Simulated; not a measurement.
**WO2: tests of the settings**

The task, for WO2: sweep the occupation rule and width.

Program: an electronic-structure code. Level of theory: DFT PBE, scalar-relativistic, plane waves, PAW. These are calculated values, not measurements.

3 further runs of the same task are left out: 2 for a known fault of the program, 1 set aside as unsound or not needed.

### 1 The starting structure

Symmetry: P4_2/mnm, No. 136, tetragonal system. The conventional cell has a = 4.860 Å, b = 4.860 Å, c = 2.770 Å, α = 90.00°, β = 90.00°, γ = 90.00°. W (site symmetry mmm) is surrounded by 6 O at 1.95 to 2.06 Å. O (site symmetry m2m) has 3 W at 1.95 to 2.06 Å as nearest neighbours.

As a file:

```xyz
6
Lattice="4.8600 0.0000 0.0000 0.0000 4.8600 0.0000 0.0000 0.0000 2.7700" Properties=species:S:1:pos:R:3 pbc="T T T"
W     0.0000    0.0000    0.0000
W     2.4300    2.4300    1.3850
O     1.4580    1.4580    0.0000
O     0.9720    3.8880    1.3850
O     3.4020    3.4020    0.0000
O     3.8880    0.9720    1.3850
```

The structure comes from the Crystallography Open Database; it is used as listed.

### 2 The base run, which the others are set against

input.yaml

```yaml
crystal:
  lattice:
    - [4.86, 0.0, 0.0]
    - [0.0, 4.86, 0.0]
    - [0.0, 0.0, 2.77]
  atoms:
    - { symbol: W, position: [0.0, 0.0, 0.0] }
    - { symbol: W, position: [0.5, 0.5, 0.5] }
    - { symbol: O, position: [0.3, 0.3, 0.0] }
    - { symbol: O, position: [0.2, 0.8, 0.5] }
    - { symbol: O, position: [0.7, 0.7, 0.0] }
    - { symbol: O, position: [0.8, 0.2, 0.5] }
basis:
  ecutwfc: 420
kpoints:
  mp_grid: { grid: [8, 8, 12] }
hamiltonian:
  xc: pbe
scf:
  occupations: { method: gaussian, width: 0.1 }
output:
  forces: true
  stress: true
  eigenvalues: true
  populations: true
```

It was run beforehand and gave: -3839.9214 eV/atom at zero smearing, pressure 20.66 GPa, largest force 3.620 eV/Å, no gap on the mesh, in 6 SCF cycles and 18 s.

### 3 Occupation rule and width set to Gaussian 0.02 eV

input.yaml

```yaml
crystal:
  lattice:
    - [4.86, 0.0, 0.0]
    - [0.0, 4.86, 0.0]
    - [0.0, 0.0, 2.77]
  atoms:
    - { symbol: W, position: [0.0, 0.0, 0.0] }
    - { symbol: W, position: [0.5, 0.5, 0.5] }
    - { symbol: O, position: [0.3, 0.3, 0.0] }
    - { symbol: O, position: [0.2, 0.8, 0.5] }
    - { symbol: O, position: [0.7, 0.7, 0.0] }
    - { symbol: O, position: [0.8, 0.2, 0.5] }
basis:
  ecutwfc: 420
kpoints:
  mp_grid: { grid: [8, 8, 12] }
hamiltonian:
  xc: pbe
scf:
  occupations: { method: gaussian, width: 0.02 }
output:
  forces: true
  stress: true
  eigenvalues: true
```

The run is started by

```
dft run input.yaml --threads 1 --pin off --max-ram 2560MiB --backend cpu --events-out ev --progress --plain --runs-dir out
```

### 4 Occupation rule and width: Gaussian 0.2 eV

Changes to input.yaml since step 3:

```diff
@@ -19,3 +19,3 @@
 scf:
-  occupations: { method: gaussian, width: 0.02 }
+  occupations: { method: gaussian, width: 0.2 }
 output:
```

### 5 Occupation rule and width set to Fermi–Dirac 0.1 eV

Changes to input.yaml since step 4:

```diff
@@ -19,3 +19,3 @@
 scf:
-  occupations: { method: gaussian, width: 0.2 }
+  occupations: { method: fermi_dirac, width: 0.1 }
 output:
```

### 6 Occupation rule and width set to Fermi–Dirac 0.5 eV

Changes to input.yaml since step 5:

```diff
@@ -19,3 +19,3 @@
 scf:
-  occupations: { method: fermi_dirac, width: 0.1 }
+  occupations: { method: fermi_dirac, width: 0.5 }
 output:
```

### 7 Occupation rule and width set to Methfessel–Paxton 0.02 eV

Changes to input.yaml since step 6:

```diff
@@ -19,3 +19,3 @@
 scf:
-  occupations: { method: fermi_dirac, width: 0.5 }
+  occupations: { method: methfessel_paxton, width: 0.02 }
 output:
```

### 8 Occupation rule and width: Methfessel–Paxton 0.2 eV

Changes to input.yaml since step 7:

```diff
@@ -19,3 +19,3 @@
 scf:
-  occupations: { method: methfessel_paxton, width: 0.02 }
+  occupations: { method: methfessel_paxton, width: 0.2 }
 output:
```

### 9 Occupation rule and width set to Methfessel–Paxton 0.3 eV

Changes to input.yaml since step 8:

```diff
@@ -19,3 +19,3 @@
 scf:
-  occupations: { method: methfessel_paxton, width: 0.2 }
+  occupations: { method: methfessel_paxton, width: 0.3 }
 output:
```

### 10 Occupation rule and width set to cold 0.05 eV

Changes to input.yaml since step 9:

```diff
@@ -19,3 +19,3 @@
 scf:
-  occupations: { method: methfessel_paxton, width: 0.3 }
+  occupations: { method: cold, width: 0.05 }
 output:
```

### 11 Occupation rule and width: cold 0.2 eV

Changes to input.yaml since step 10:

```diff
@@ -19,3 +19,3 @@
 scf:
-  occupations: { method: cold, width: 0.05 }
+  occupations: { method: cold, width: 0.2 }
 output:
```

### 12 Occupation rule and width set to cold 0.3 eV

Changes to input.yaml since step 11:

```diff
@@ -19,3 +19,3 @@
 scf:
-  occupations: { method: cold, width: 0.2 }
+  occupations: { method: cold, width: 0.3 }
 output:
```

### 13 Occupation rule and width: cold 0.5 eV

Changes to input.yaml since step 12:

```diff
@@ -19,3 +19,3 @@
 scf:
-  occupations: { method: cold, width: 0.3 }
+  occupations: { method: cold, width: 0.5 }
 output:
```

### 14 Occupation rule and width set to tetrahedron

Changes to input.yaml since step 13:

```diff
@@ -19,3 +19,3 @@
 scf:
-  occupations: { method: cold, width: 0.5 }
+  occupations: { method: tetrahedron }
 output:
```

(Steps that only read results are left out.)

What results come out of these runs, taken together? Wanted: largest energy shift, occupation rule and width.

**Answer**, as computed:

| quantity | value |
| --- | --- |
| largest energy shift, occupation rule and width | -9.58 meV/atom at Fermi–Dirac 0.5 |

Smearing shifts the free energy by as much as 188 meV/atom (Fermi–Dirac 0.5); extrapolating to zero width leaves 9.58 at most. For the widths that shift F most, the extrapolation takes out most of the shift. In a metal, forces and stress under tetrahedra need not match the slope of their energy. The listed cell is far from this method's equilibrium (20.7 GPa, forces up to 3.62 eV/Å), so its values are not those of the relaxed crystal. Spin-orbit coupling is left out for W. The final runs have no spin polarisation, so no magnetic state was tried and one may lie lower.

Cost: 13 of the runs behind this (PBE single point; inputs of 6 atoms) took 12 to 20 s of wall time each (median 15 s), on one thread of AMD EPYC 7R43 (Zen 3) or Intel Xeon Platinum 8259CL (Skylake/Cascade Lake). The hosts were shared, so the times are rough. The program was a development build.
